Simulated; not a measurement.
# Orbital character of the bands of CsH

```
CELL_PARAMETERS angstrom
0.00000 3.18800 3.18800
3.18800 0.00000 3.18800
3.18800 3.18800 0.00000
ATOMIC_POSITIONS crystal
Cs 0.00000 0.00000 0.00000
H 0.50000 0.50000 0.50000
```

Atoms are numbered in the order listed.

The conventional cell has a = 6.376 Å, b = 6.376 Å, c = 6.376 Å, α = 90.00°, β = 90.00°, γ = 90.00°. Around Cs (atom 1) lie 6 H at 3.19 Å. H (atom 2) is surrounded by 6 Cs at 3.19 Å.

The cell is COD entry 9008622, as deposited and not checked against the literature; nothing was relaxed.

No spin–orbit coupling, which matters for the heavy atoms here.

All numbers below come from DFT, PBE, all-electron LAPW, scalar-relativistic.

The runs use a Γ-centred 8×8×8 k mesh, Fermi–Dirac smearing of 0.03 eV, basis error target 0.5 meV/atom, no spin polarisation.

Weights are projections on a minimal set of Löwdin-orthogonalised atomic shells, summed over atoms of an element; the rest lies outside that basis, and weights on diffuse cation s shells are inflated where empty shells are missing from it. Energies are in eV from the valence-band top.

Points: X (0.500, 0.000, 0.500), W (0.500, 0.250, 0.750).

| state | character |
| --- | --- |
| X, -8.58 eV | Cs 5p 100 % |
| X, -8.15 eV (×2) | Cs 5p 100 % |
| X, -1.14 eV | ? |
| W, -8.37 eV (×2) | Cs 5p 100 % |
| W, -8.19 eV | ? |
| W, -0.71 eV | ? |

Q: What belongs in the row "W, -8.19 eV", column "character"?

A: Cs 5p 98 %.

Q: Give the missing entry: row "X, -1.14 eV", column "character".

A: H 1s 85 %, Cs 6s 11 %.

Q: What belongs in the row "W, -0.71 eV", column "character"?

A: H 1s 92 %.

Run time: the run behind this (2 atoms in its input) needed 8.9 s on one thread of Arm Neoverse V1, with a peak memory of 0.23 GiB. Command: `dft run input.yaml --threads 1 --pin off --max-ram 2048MiB --backend cpu --events-out ev --progress --plain --runs-dir out`. The host was shared, and the program was a development build.
